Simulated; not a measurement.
Computed with DFT PBE, scalar-relativistic, plane waves, PAW, and for the lanthanide a 4f-in-core norm-conserving potential. Settings: cutoff 770 eV, Γ-centred meshes spaced at most about 0.3 Å⁻¹, and about 0.25 Å⁻¹ or finer for metals (2π included), Gaussian smearing. No spin polarisation.

These are static total energies at zero pressure.

Two forms of ErSi were relaxed alike.

A.

```
CELL_PARAMETERS angstrom
2.11366 -5.21071 0.00000
2.11366 5.21071 0.00000
0.00000 0.00000 3.79494
ATOMIC_POSITIONS crystal
Er 0.85933 0.14067 0.25000
Er 0.14067 0.85933 0.75000
Si 0.57750 0.42250 0.25000
Si 0.42250 0.57750 0.75000
```

B.

```
CELL_PARAMETERS angstrom
2.26653 1.30858 2.49677
-2.26653 1.30858 2.49677
0.00000 -2.61716 2.49677
ATOMIC_POSITIONS crystal
Er 0.50000 0.50000 0.50000
Si 0.00000 0.00000 0.00000
```

Problem. Which is lower in energy, and by how much?

Solution. A is lower, by 0.32 eV/atom. A has the CrB type, space group Cmcm (No. 63), 20.9 Å³/atom and no gap on its mesh; B has space group R-3m (No. 166), 22.2 Å³/atom and no gap. Counting Si atoms around Er (those within 1.25 times the shortest such distance or 1.15 times the sum of covalent radii, 1.27 where that leaves under three), A has Er 7 and B has Er 6. A holds Si–Si chains (shortest 2.49 Å); in B the shortest Si–Si distance is 3.62 Å. The denser one is the lower, and pressure would at first widen the difference. Origin: A, reached from a cell as deposited in COD; B, invented.

Cells relaxed within their symmetry can be saddle points.

The lanthanide is trivalent by construction, without f bands, f moments or other valences.
